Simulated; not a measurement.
**Sensitivity of the gradients in Li6TeO6 to the input**

Cell: an entry of the Crystallography Open Database (COD), taken as it stands.

Space group R-3:H (No. 148); a = 7.9199, c = 6.9644 Å, γ = 120.00°.

| site | Wyckoff | site symmetry | x | y | z |
| --- | --- | --- | --- | --- | --- |
| Li | 18f | 1 | 0.2669 | 0.2367 | 0.3243 |
| Te | 3a | -3. | 0.0000 | 0.0000 | 0.0000 |
| O | 18f | 1 | 0.4441 | 0.1727 | 0.4925 |

One atom of each set is listed; the run and its k-mesh use a cell of 13 atoms with edges of 5.13, 5.13, 5.13 Å.

Reference run. Level of theory: DFT, PBE, plane waves and PAW (field gradients read without the response of the frozen cores, which leaves them typically 4 to 6 % off), scalar-relativistic, 420 eV cutoff, Γ-centred 5×5×5 k-points, Fermi–Dirac smearing 0.02 eV.

**Question.** The input is changed as follows: `basis.ecutwfc`: not typed → 18.4 Ry. What happens to V_zz (10²¹ V/m²) and η?

**Answer.** 

| site | V_zz reference | η reference | V_zz changed | η changed |
| --- | --- | --- | --- | --- |
| Li | -0.18 | 0.21 | -0.18 | 0.25 |
| Te | 0.76 | 0.00 | 0.78 | 0.00 |
| O | 10.42 | 0.09 | 9.13 | 0.10 |

The largest change of V_zz is on O, from 10.42 to 9.13. In per cent, |V_zz| changes by +3 on Te, -12 on O (all sites that start above 0.5). At these positions the changed run has forces up to 1.1 eV/Å, so its atoms aren't at their own equilibrium. SCF iterations: 7 and 7. New warnings: cutoff below recommended. In the changed run the cutoff of 250 eV lies below the one recommended for these PAW files, so its values aren't converged ones.

On the reference run: At this cell the principal stresses reach 5 GPa in size with PBE, which can matter for small gradients. The largest force is 0.7 eV/Å, so the atoms aren't at the calculated equilibrium and relaxing them would move these values. Without spin–orbit coupling the gradients at and beside Te can be off by some per cent, at some sites by more.

Timing: of two timed runs behind this (inputs of 13 atoms), the shorter took 6.7 s of wall time and the longer 12 s, on one thread of Intel Xeon Platinum 8259CL (Skylake/Cascade Lake). Launch command: `dft run input.yaml --threads 1 --pin off --max-ram 3072MiB --backend cpu --events-out ev --progress --plain --runs-dir out`. The hosts were shared, so the times are rough. The program was a development build.
